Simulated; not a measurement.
Calculated coordination and 33S quadrupole coupling for AlMo₄S₈

Cell: a structure deposited in the COD, atoms as given.

Space group F-43m (No. 216); a = 9.7185 Å.

| site | Wyckoff | site symmetry | x | y | z |
| --- | --- | --- | --- | --- | --- |
| Al | 4a | -43m | 0.0000 | 0.0000 | 0.0000 |
| Mo | 16e | .3m | 0.3972 | 0.6028 | 0.6028 |
| S6 | 16e | .3m | 0.6345 | 0.3655 | 0.3655 |
| S10 | 16e | .3m | 0.6337 | 0.3663 | 0.8663 |

One atom of each set is listed; the run and its k-mesh use a cell of 13 atoms with edges of 6.87, 6.87, 6.87 Å.

Level of theory: DFT, PBE, plane waves and PAW, scalar-relativistic, 420 eV cutoff, Γ-centred 6×6×6 k-points, Fermi–Dirac smearing 0.05 eV.

Q(33S) = -69.40 mb.

Problem. Order the S environments from the weakest to the strongest quadrupole coupling.
A. S6: 3 Mo at 2.35 Å
B. S10: 1 Al at 2.25 Å, 3 Mo at 2.60 Å

Solution. B (4.24 MHz, η = 0.00), A (6.48 MHz, η = 0.00).

An axis of threefold or higher order runs through S10 and S6, so V_zz lies along it and η is zero.

The largest force is 0.3 eV/Å, so the atoms aren't at the calculated equilibrium and relaxing them would move these values. With no gap above 0.1 eV, as in a metal, the gradients can converge slowly in k. Without spin–orbit coupling (the program notes it for Mo) the gradients can shift by some per cent, and by up to a factor of two, as the program warns.

Time and hardware: the run behind this (13 atoms in its input) took 30 s of wall time on one thread of Arm Neoverse V1. Command: `dft run input.yaml --threads 1 --pin off --max-ram 2560MiB --backend cpu --events-out ev --progress --plain --runs-dir out`. The host was shared with other jobs. The program was a development build.
